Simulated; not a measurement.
## InGa3N4: H interstitial

Theory: DFT PBE, scalar-relativistic, plane waves, PAW. Run with 420 eV cutoff, 3×3×2 k-mesh, shifted by half a step, Gaussian smearing of 0.01 eV, collinear spin.

Host crystal, relaxed:

```
In Ga N
1.0
     3.30353    0.00000    0.00000
    -1.65176    2.86094    0.00000
     0.00000    0.00000   10.83082
In Ga N
1 3 4
Cartesian
  0.0000 0.0000 10.8125
  1.6518 0.9536 2.8072
  1.6518 0.9536 7.9936
  0.0000 0.0000 5.3991
  1.6518 0.9536 0.8619
  1.6518 0.9536 6.0229
  0.0000 0.0000 3.4292
  0.0000 0.0000 8.6158
```

Supercell of 32 atoms, rows in host cell vectors: 0 2 0; -2 -2 0; 0 0 1. Atoms relax at the host's cell, keeping the symmetry that the supercell leaves at the site. The cell is small, so energies carry finite-size errors of tenths of an eV. The host's Kohn–Sham gap is 0.59 eV.

Defect: H interstitial, charge 0.

Command:

```bash
dft run input.yaml --threads 4 --pin off --max-ram 10240MiB --backend cpu --events-out ev --progress --plain --runs-dir out
```

The input:

```yaml
crystal:
  lattice:
    - [-3.3035262158, 5.7218752498, 0.0]
    - [-3.3035262158, -5.7218752498, 0.0]
    - [0.0, 0.0, 10.8308181284]
  atoms:
    - { symbol: In, position: [0.0, 0.0, 0.9983060667] }
    - { symbol: In, position: [0.5, 0.0, 0.9983060667] }
    - { symbol: In, position: [0.0, 0.5, 0.9983060667] }
    - { symbol: In, position: [0.5, 0.5, 0.9983060667] }
    - { symbol: Ga, position: [0.8333333333, 0.1666666667, 0.2591845602] }
    - { symbol: Ga, position: [0.3333333333, 0.1666666667, 0.2591845602] }
    - { symbol: Ga, position: [0.8333333333, 0.6666666667, 0.2591845602] }
    - { symbol: Ga, position: [0.3333333333, 0.6666666667, 0.2591845602] }
    - { symbol: Ga, position: [0.8333333333, 0.1666666667, 0.7380415985] }
    - { symbol: Ga, position: [0.3333333333, 0.1666666667, 0.7380415985], spin: 0.125 }
    - { symbol: Ga, position: [0.8333333333, 0.6666666667, 0.7380415985], spin: 0.125 }
    - { symbol: Ga, position: [0.3333333333, 0.6666666667, 0.7380415985], spin: 0.125 }
    - { symbol: Ga, position: [0.0, 0.0, 0.4984914257], spin: 0.125 }
    - { symbol: Ga, position: [0.5, 0.0, 0.4984914257] }
    - { symbol: Ga, position: [0.0, 0.5, 0.4984914257] }
    - { symbol: Ga, position: [0.5, 0.5, 0.4984914257] }
    - { symbol: "N", position: [0.8333333333, 0.1666666667, 0.0795792185] }
    - { symbol: "N", position: [0.3333333333, 0.1666666667, 0.0795792185] }
    - { symbol: "N", position: [0.8333333333, 0.6666666667, 0.0795792185] }
    - { symbol: "N", position: [0.3333333333, 0.6666666667, 0.0795792185] }
    - { symbol: "N", position: [0.8333333333, 0.1666666667, 0.5560907958] }
    - { symbol: "N", position: [0.3333333333, 0.1666666667, 0.5560907958], spin: 0.125 }
    - { symbol: "N", position: [0.8333333333, 0.6666666667, 0.5560907958], spin: 0.125 }
    - { symbol: "N", position: [0.3333333333, 0.6666666667, 0.5560907958], spin: 0.125 }
    - { symbol: "N", position: [0.0, 0.0, 0.3166178541] }
    - { symbol: "N", position: [0.5, 0.0, 0.3166178541] }
    - { symbol: "N", position: [0.0, 0.5, 0.3166178541] }
    - { symbol: "N", position: [0.5, 0.5, 0.3166178541] }
    - { symbol: "N", position: [0.0, 0.0, 0.7954894804] }
    - { symbol: "N", position: [0.5, 0.0, 0.7954894804] }
    - { symbol: "N", position: [0.0, 0.5, 0.7954894804] }
    - { symbol: "N", position: [0.5, 0.5, 0.7954894804] }
    - { symbol: H, position: [0.15625, 0.84375, 0.6363636364], spin: 0.125 }
  host:
    lattice:
      - [3.3035262158, 0.0, 0.0]
      - [-1.6517631079, 2.8609376249, 0.0]
      - [0.0, 0.0, 10.8308181284]
    atoms:
      - { symbol: In, position: [0.0, 0.0, 0.9983060667] }
      - { symbol: Ga, position: [0.6666666667, 0.3333333333, 0.2591845602] }
      - { symbol: Ga, position: [0.6666666667, 0.3333333333, 0.7380415985] }
      - { symbol: Ga, position: [0.0, 0.0, 0.4984914257] }
      - { symbol: "N", position: [0.6666666667, 0.3333333333, 0.0795792185] }
      - { symbol: "N", position: [0.6666666667, 0.3333333333, 0.5560907958] }
      - { symbol: "N", position: [0.0, 0.0, 0.3166178541] }
      - { symbol: "N", position: [0.0, 0.0, 0.7954894804] }
basis:
  ecutwfc: 420
  xc_grid: 2
kpoints:
  mp_grid: { grid: [3, 3, 2], shift: [0.0, 0.0, 0.5] }
hamiltonian:
  xc: pbe
scf:
  occupations: { method: gaussian, width: 0.01 }
output:
  forces: true
  stress: false
  eigenvalues: true
  populations: true
  charged_corrections: { defect_position: [0.15625, 0.84375, 0.63636364] }
magnetization:
  spin_polarized: true
relax:
  adjacent_minimum: "off"
  f_tol: 0.025
  max_steps: 45
```

From the output:

```
Warning: RAYON_NUM_THREADS=4 ignored (pool sized by the plan → 4); use --threads N
Crystal: 33 atoms, lattice volume = 409.456 Å³
Basis set: ecut = 420 eV, 8005 PW (Γ), exchange–correlation on 90×90×150 points (8 copies of the dense FFT grid, shifted against one another)
Bands: 178, of which v1, the nominal top of the filled ones, is band 145 counted from 1 (144 counted from 0)
Symmetry: 2 space group operations
Space group: Cm (ITA 8), of the structure as read, at distance tolerance 7.4e-5 Å
k-points: 6 of 18 (time reversal used)
relax step   1: F+E_penalty+E_count = -73952.67853340 eV  Δ(F+E_penalty+E_count) = +0.000e0 eV  max|allowed force component| = 3.088e-1 eV/Å  Δτ_max = 0.0000 Å
relax step   2: F+E_penalty+E_count = -73952.77095716 eV  Δ(F+E_penalty+E_count) = -9.242e-2 eV  max|allowed force component| = 2.037e-1 eV/Å  Δτ_max = 0.1950 Å
relax step   3: F+E_penalty+E_count = -73952.78757702 eV  Δ(F+E_penalty+E_count) = -1.662e-2 eV  max|allowed force component| = 1.000e-1 eV/Å  Δτ_max = 0.1586 Å
relax step   4: F+E_penalty+E_count = -73952.78978054 eV  Δ(F+E_penalty+E_count) = -2.204e-3 eV  max|allowed force component| = 2.787e-2 eV/Å  Δτ_max = 0.0354 Å
relax step   5: F+E_penalty+E_count = -73952.78988041 eV  Δ(F+E_penalty+E_count) = -9.987e-5 eV  max|allowed force component| = 4.018e-3 eV/Å  Δτ_max = 0.0026 Å
SCF converged after 5 iterations
Free energy (F): -73952.789880 eV
E sigma→0 (E₀):  -73952.789880 eV
Fermi energy:    9.735709 eV
```

The relaxation gained 0.11 eV in 5 steps. The run took 3 min on 4 threads of Arm Neoverse V2, with other jobs on the host, peak memory 1.9 GiB.